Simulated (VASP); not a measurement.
# CaS: G0W0 on PBE, by k mesh and long-wave term of the screening

CaS, Fm-3m (no. 225), 2 atoms in the cell. PBE, GW; PAW potentials Ca_sv_GW, S_GW (PBE set).

| k mesh | Long-wave term of the screening | Quasiparticle gap on the mesh (eV) | Gap of the starting point on the mesh (eV) | Quasiparticle gap at the zone centre (eV) | Starting gap at the zone centre (eV) | Correction of the gap between the band edges on the mesh (eV) | Time (s) |
|---|---|---|---|---|---|---|---|
| 3 × 3 × 3 | perturbation theory (k.p) | 4.43 | 2.67 | 5.41 | 4.12 | 1.76 | 13 |
| 3 × 3 × 3 | finite differences along k (LPEAD) | 4.61 | 2.67 | 5.58 | 4.12 | 1.94 | 13 |
| 4 × 4 × 4 | perturbation theory (k.p) | ? | ? | ? | ? | ? | 27 |
| 4 × 4 × 4 | finite differences along k (LPEAD) | 4.15 | 2.35 | 5.52 | 4.15 | 1.81 | 26 |
| 6 × 6 × 6 | perturbation theory (k.p) | 4.12 | 2.35 | 5.48 | 4.16 | 1.76 | 113 |
| 6 × 6 × 6 | finite differences along k (LPEAD) | 4.12 | 2.35 | 5.49 | 4.16 | 1.77 | 112 |

What would be expected in the open row?

Answer: Quasiparticle gap on the mesh (eV): 4.10, Gap of the starting point on the mesh (eV): 2.35, Quasiparticle gap at the zone centre (eV): 5.47, Starting gap at the zone centre (eV): 4.15, Correction of the gap between the band edges on the mesh (eV): 1.75.

Limits: rows 1, 2: the gaps are those between levels on the mesh, so a band edge that lies off it isn't seen; an odd mesh misses the points of the zone boundary, where band edges often lie; rows 3, 4, 5, 6: the gaps are those between levels on the mesh, so a band edge that lies off it isn't seen.

## Input of the first row

INCAR.step1:
```
SYSTEM = CaS
PREC = Accurate ; ENCUT = 350
ISMEAR = 0 ; SIGMA = 0.05
LASPH = .TRUE. ; LREAL = .FALSE.
GGA = PE ; ALGO = Normal
EDIFF = 1E-8 ; NELM = 150
LWAVE = .TRUE. ; LCHARG = .FALSE.
KPAR = 4
```

INCAR.step2, as INCAR.step1 but for:
```
- ALGO = Normal
- NELM = 150
+ ALGO = Exact
+ NELM = 1
+ ISTART = 1
+ NBANDS = 132
+ LOPTICS = .TRUE.
```

INCAR.step3:
```
SYSTEM = CaS
PREC = Accurate ; ENCUT = 350
ISMEAR = 0 ; SIGMA = 0.05
LASPH = .TRUE. ; LREAL = .FALSE.
GGA = PE ; ALGO = EVGW0
NBANDS = 132 ; NBANDSGW = 12
ENCUTGW = 130 ; NOMEGA = 50
PRECFOCK = Fast ; ISTART = 1
LWAVE = .FALSE. ; LCHARG = .FALSE.
NELMGW = 1 ; OMEGAMAX = 20
KPAR = 4
```

KPOINTS:
```
k-points
0
Gamma
  3 3 3
```

POSCAR:
```
CaS
1.0
    0.0000000000      2.8430000000      2.8430000000
    2.8430000000      0.0000000000      2.8430000000
    2.8430000000      2.8430000000      0.0000000000
Ca S
1 1
Direct
    0.0000000000      0.0000000000      0.0000000000
    0.5000000000      0.5000000000      0.5000000000
```

Commands (each step's output is kept before the next begins):
```
cat potpaw_PBE.64/Ca_sv_GW/POTCAR potpaw_PBE.64/S_GW/POTCAR > POTCAR
cp INCAR.step1 INCAR
mpirun -np 4 vasp_std > vasp.out
cp INCAR.step2 INCAR
mpirun -np 4 vasp_std > vasp.out
cp INCAR.step3 INCAR
mpirun -np 4 vasp_std > vasp.out
```

Changes of the last row against the first:
```
(step 2)
+ LPEAD = True
(KPOINTS)
-  3 3 3
+  6 6 6
```

VASP 6.6.1 took 13 s on 4 cores (Intel Xeon Platinum 8488C (Sapphire Rapids)), a shared host.
